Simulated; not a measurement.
Structure: COD 1517937, as refined from experiment and not relaxed. The listed cell was then made from it by scaling, straining or moving an atom.

An input for CsAu: DFT, PBEsol, all-electron LAPW, scalar-relativistic.

Command: `dft run input.yaml --threads 1 --pin off --max-ram 3072MiB --backend cpu --events-out ev --progress --plain --runs-dir out` The run took 22 s on 1 thread of Arm Neoverse V2, on a shared host, peak memory 0.37 GiB.

```yaml
crystal:
  lattice:
    - [4.200452405, 0.0, 0.0]
    - [0.0, 4.200452405, 0.0]
    - [0.0, 0.0, 4.200452405]
  atoms:
    - { symbol: Cs, position: [0.5, 0.5, 0.5] }
    - { symbol: Au, position: [0.0, 0.0, 0.0] }
kpoints:
  mp_grid: { grid: [10, 10, 10] }
  band_path:
    path:
      - [0.0, 0.0, 0.0]
      - [0.0, 0.5, 0.0]
      - [0.5, 0.5, 0.0]
      - [0.0, 0.0, 0.0]
      - [0.5, 0.5, 0.5]
      - [0.0, 0.5, 0.0]
      - [0.5, 0.5, 0.5]
      - [0.5, 0.5, 0.0]
    npoints: 5
scf:
  occupations: { method: fermi_dirac, width: 0.05 }
hamiltonian:
  xc: pbesol
  pseudopotentials: { kind: all_electron, lapw: { basis_error: 0.0005 } }
output:
  forces: true
  stress: true
  eigenvalues: true
```

Set-up and iterations as logged by the program (the results part is left out, to be predicted):

```
LAPW: plane waves up to 6.007 Å⁻¹, error target 5.0e-4 eV per atom; small_component_spin mean_spin; Cs in spheres of 1.724 Å, 27 of its electrons in bands, Dirac shells []; Au in spheres of 1.913 Å, 33 of its electrons in bands, Dirac shells []
Engine: dft
Pseudopotentials: kind: all_electron
Pseudopotential: Cs, LAPW, valence charge 27, Koelling and Harmon's equation, gaussian nucleus
Pseudopotential: Au, LAPW, valence charge 33, Koelling and Harmon's equation, gaussian nucleus
Functional definition: PBEsol
  exchange = pbesol_x
  correlation = pbesol_c
Crystal: 2 atoms, lattice volume = 74.112 Å³
Basis set: ecut = 137.496689774842 eV, 257 PW (Γ), exchange–correlation at level 2
Bands: 36, of which v1, the nominal top of the filled ones, is band 30 counted from 1 (29 counted from 0)
Symmetry: 48 space group operations
Space group: Pm-3m (ITA 221), of the structure as read, at distance tolerance 4.2e-5 Å
k-points: 56 of 1000
Non-local potential: Cs, projectors of the file, none
Non-local potential: Au, projectors of the file, none
Initial density: superposition of atomic densities (chi_scale 0.1, normalization cell, long waves kept (reshape's long-wave potential 0.00 eV rms))
Initial wavefunctions: plane waves of lowest kinetic energy (no species holds an atomic orbital)
Functional: x = pbesol(κ = 0.804, μ = 0.12345679012345678), c = pbesol(β = 0.046)
iter 1 solved again at ethr=1.45e-4 eV; its pass at ethr=1.00e-1 eV (dr2=8.72e-2 eV) is discarded
SCF iter   1: F=—  HF=-728883.744665 eV  |F-HF|=—  |Δ(HF+E_count)|=         —  Δρ=6.00e-3  dr2=8.70e-2  ethr=1.45e-4  ⟨swp⟩=3.0  Hψ=12629  notcnv=0
SCF iter   2: F=—  HF=-728883.682220 eV  |F-HF|=—  |Δ(HF+E_count)|=   6.24e-2  Δρ=6.12e-3  dr2=9.09e-2  ethr=1.45e-4  ⟨swp⟩=2.0  Hψ=6940  notcnv=0
SCF iter   3: F=—  HF=-728883.633236 eV  |F-HF|=—  |Δ(HF+E_count)|=   4.90e-2  Δρ=3.93e-3  dr2=3.97e-2  ethr=1.45e-4  ⟨swp⟩=2.0  Hψ=6774  notcnv=0
SCF iter   4: F=—  HF=-728883.626508 eV  |F-HF|=—  |Δ(HF+E_count)|=   6.73e-3  Δρ=2.08e-3  dr2=1.19e-2  ethr=6.62e-5  ⟨swp⟩=2.0  Hψ=6262  notcnv=0
iter 5 solved again at ethr=1.54e-6 eV; its pass at ethr=1.98e-5 eV (dr2=9.22e-4 eV) is discarded
SCF iter   5: F=—  HF=-728883.626641 eV  |F-HF|=—  |Δ(HF+E_count)|=   1.33e-4  Δρ=5.88e-4  dr2=9.22e-4  ethr=1.54e-6  ⟨swp⟩=2.0  Hψ=10828  notcnv=0
SCF iter   6: F=—  HF=-728883.626301 eV  |F-HF|=—  |Δ(HF+E_count)|=   3.40e-4  Δρ=1.34e-4  dr2=2.20e-5  ethr=1.54e-6  ⟨swp⟩=2.0  Hψ=6610  notcnv=0
SCF iter   7: F=—  HF=-728883.626312 eV  |F-HF|=—  |Δ(HF+E_count)|=   1.10e-5  Δρ=4.76e-5  dr2=2.18e-6  ethr=3.67e-8  ⟨swp⟩=2.0  Hψ=6610  notcnv=0
SCF iter   8: F=—  HF=-728883.626313 eV  |F-HF|=—  |Δ(HF+E_count)|=   4.72e-7  Δρ=1.89e-5  dr2=2.89e-7  ethr=3.63e-9  ⟨swp⟩=2.2  Hψ=6620  notcnv=0
SCF iter   9: F=-728883.626313 eV  HF=-728883.626313 eV  |F-HF|=1.66e-8  |Δ(HF+E_count)|=   5.91e-8  Δρ=3.88e-6  dr2=1.36e-8  ethr=4.81e-10  ⟨swp⟩=3.0  Hψ=6699  notcnv=0
```

Problem. What pressure will this run report?

Solution. -0.39 GPa (positive in compression).

Problem. Is there a band gap?

Solution. 0.83 eV, indirect from R (0.5, 0.5, 0.5) to X (0, 0.5, 0).
